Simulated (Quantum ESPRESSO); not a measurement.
Crystal: CrB2.

```
CELL_PARAMETERS angstrom
2.97000 0.00000 0.00000
-1.48500 2.57210 0.00000
0.00000 0.00000 3.07000
ATOMIC_POSITIONS crystal
Cr 0.00000 0.00000 0.00000
B 0.66667 0.33333 0.50000
B 0.33333 0.66667 0.50000
```

- Program: Quantum ESPRESSO 7.5
- Task: single point
- Functional: PBEsol
- Potentials or basis: GBRV 1.5 PBEsol
- Cutoff: 612 eV
- Density cutoff: 4898 eV
- k mesh: 10 × 10 × 9
- Occupations: fermi-dirac, width 0.05 eV
- Spin: collinear spin, ferromagnetic start
- Starting moments: [3.0, 0.0, 0.0] μB

On this cell: pressure -10.7 GPa; largest force under 0.003 eV/Å; net moment 1.23 μB per cell; site moments Cr +1.16; B -0.01 μB; band gap on the k mesh none (metal or under the smearing width).

The same run follows on a disturbed copy (atoms moved at random, drawn with an rms of 0.05 Å):

```
Cr B
1.0
     2.97000    0.00000    0.00000
    -1.48500    2.57210    0.00000
     0.00000    0.00000    3.07000
Cr B
1 2
Direct
  0.00986 0.02030 0.00282
  0.66741 0.34116 0.48486
  0.33311 0.65366 0.51382
```

**Question.** What changes?

**Answer.** The energy (extrapolated to zero smearing) moves by +21.9 meV/atom; pressure -10.1 GPa; largest force 1.305 eV/Å; net moment 1.18 μB per cell; site moments Cr +1.10; B -0.01 μB; band gap on the k mesh none (metal or under the smearing width).

Forces on the atoms (eV/Å):
```
Cr   0.038 -0.529 -0.086
B    0.527 -0.580  0.480
B   -0.565  1.109 -0.394
```

Stress tensor (GPa, compression positive):
```
 -6.22  -1.67   0.03
 -1.67 -10.63  -0.07
  0.03  -0.07 -13.48
```

Caveats: a cell with one magnetic atom can't hold antiferromagnetic order, which such compounds often take.

Run times: of two timed runs behind this (PBEsol single point; inputs of 3 atoms), the shorter took 24 s of wall time and the longer 2 min, on 2 MPI ranks of Arm Neoverse V2. Launch command of the longer: `OMP_NUM_THREADS=1 mpirun -n 2 pw.x -nk 2 -in pw.in > pw.out`. The hosts were shared with other jobs.
